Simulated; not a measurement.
Crystal: MnIr.

```xyz
2
Lattice="2.7259 0.0000 0.0000 0.0000 2.7259 0.0000 0.0000 0.0000 3.6430" Properties=species:S:1:pos:R:3 pbc="T T T"
Ir    0.0000    0.0000    0.0000
Mn    1.3629    1.3629    1.8215
```

Base run:

```yaml
Program: an electronic-structure code
Functional: PBEsol
Potentials_or_basis: all-electron LAPW, scalar-relativistic
Cutoff: 280 eV (chosen from the basis error)
Basis_error_allowed: 0.001 eV/atom
k_mesh: 10 × 10 × 7
Occupations: fermi-dirac, width 0.05 eV
Spin: collinear spin, ferromagnetic start
Starting_moments: "[0.6, 4.0] μB"
Hubbard_terms: Ir d U = 4 eV, Mn d U = 4 eV
```

Its results: band gap on the k mesh none (metal or under the smearing width); pressure 22.8 GPa; net moment 4.25 μB per cell; site moments Ir -0.10; Mn +4.26 μB.

Task: The run is repeated on the same cell with these changes: hubbard terms from Ir d U = 4 eV, Mn d U = 4 eV to none. What comes out?

Result: Band gap on the k mesh none (metal or under the smearing width); pressure -20.2 GPa; net moment 1.56 μB per cell; site moments Ir -0.15; Mn +1.71 μB.

Caveats: the magnetic state may not be the lowest (some runs); U is the effective U less J, on atomic orbitals that reach past the spheres (some runs); the U is typed as a test and isn't derived for this compound (some runs); the starting moments weren't kept (some runs).

Run times: of two timed runs behind this (inputs of 2 atoms), the shorter took 44 s of wall time and the longer 6.9 min, on 2 threads of Arm Neoverse V2. Launch command: `dft run input.yaml --threads 2 --pin off --max-ram 6144MiB --backend cpu --events-out ev --progress --plain --runs-dir out`. The hosts were shared, so the times are rough. The program was a development build.
